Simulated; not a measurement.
**Al2Ru: a faulty run and its cure**

The input below was meant for crystalline Al2Ru, with PBE, plane waves and PAW.

```yaml
crystal:
  lattice:
    - [0.0, 2.1113302386, 2.323894066]
    - [1.2448754997, 0.0, 2.323894066]
    - [1.2448754997, 2.1113302386, 0.0]
  atoms:
    - { symbol: Al, position: [0.07906103, 0.42093897, 0.07906103] }
    - { symbol: Al, position: [0.42093897, 0.07906103, 0.42093897] }
    - { symbol: Al, position: [0.17093897, 0.82906103, 0.17093897] }
    - { symbol: Al, position: [0.82906103, 0.17093897, 0.82906103] }
    - { symbol: Ru, position: [0.75, 0.75, 0.75] }
    - { symbol: Ru, position: [0.5, 0.5, 0.5] }
basis:
  ecutwfc: 420
kpoints:
  mp_grid: { grid: [10, 10, 10] }
hamiltonian:
  xc: pbe
scf:
  occupations: { method: gaussian, width: 0.1 }
  max_iter: 99
output:
  forces: true
  stress: true
  eigenvalues: true
```

Command:

```bash
dft run input.yaml --threads 1 --pin off --max-ram 2560MiB --backend cpu --events-out ev --progress --plain --runs-dir out
```

Output, shortened (HF is the Harris–Foulkes energy, dr2 the density residual in eV):

```text
Pseudopotential: Al, paw, valence charge 3, recommended cutoff 420 eV (normal)
Pseudopotential: Ru, paw, valence charge 16, recommended cutoff 420 eV (normal)
Crystal: 6 atoms, lattice volume = 12.216 Å³
Basis set: ecut = 420 eV, 237 PW (Γ), exchange–correlation on 48×36×36 points (8 copies of the dense FFT grid, shifted against one another)
Bands: 28, of which v1, the nominal top of the filled ones, is band 22 counted from 1 (21 counted from 0)
Symmetry: 8 space group operations
Space group: Fddd (ITA 70), of the structure as read, at distance tolerance 2.3e-5 Å
k-points: 171 of 1000
Initial density: superposition of atomic densities, corrected by the library's trained network
SCF iter   1: HF=-13292.288946 eV  Δρ=5.54e-1  dr2=1.06e1
SCF iter   2: HF=-13301.782859 eV  Δρ=1.17e-1  dr2=5.61e-1
SCF iter   3: HF=-13301.493608 eV  Δρ=2.81e-2  dr2=3.93e-2
SCF iter   4: HF=-13301.495362 eV  Δρ=6.83e-3  dr2=2.49e-3
SCF iter   5: HF=-13301.495142 eV  Δρ=1.58e-3  dr2=9.81e-5
SCF iter   6: HF=-13301.495163 eV  Δρ=2.73e-4  dr2=3.94e-6
SCF iter   7: F=-13301.495163 eV  HF=-13301.495163 eV  Δρ=2.29e-5  dr2=1.65e-8
Error: refused after 7 iterations: one_centre_occupation = 4.52e0 (threshold 2.00e0); read on the Al atom at site 2 (counted from 0), in its partial waves of l = 2. The loop had accepted its state. The figure is how many electrons the atom's PAW partial-wave expansion lays in one spin orbital inside its sphere …
```

Task: Why did this happen?

Result: The fault is lattice vectors converted from bohr twice. Every length is 0.529 of its true value, so the cell is crushed to 15 % of its volume. The cure is the vectors in angstrom.

Mended input, as a difference (which also takes the smearing and iteration limit of the reference run):

```diff
 crystal:
   lattice:
-    - [0.0, 2.1113302386, 2.323894066]
-    - [1.2448754997, 0.0, 2.323894066]
-    - [1.2448754997, 2.1113302386, 0.0]
+    - [0.0, 3.9898374997, 4.3915250777]
+    - [2.3524746913, 0.0, 4.3915250777]
+    - [2.3524746913, 3.9898374997, 0.0]
 scf:
-  occupations: { method: gaussian, width: 0.1 }
-  max_iter: 99
+  occupations: { method: gaussian, width: 0.01 }
```

Result of the mended run: a gap on the mesh of 0.09 eV, a largest force of 0.028 eV/Å.

Time of the mended run: 27 s on 1 thread of Intel(R) Xeon(R) Platinum 8259CL CPU @ 2.50GHz (Skylake/Cascade Lake), with other jobs on the host, peak memory 0.61 GiB.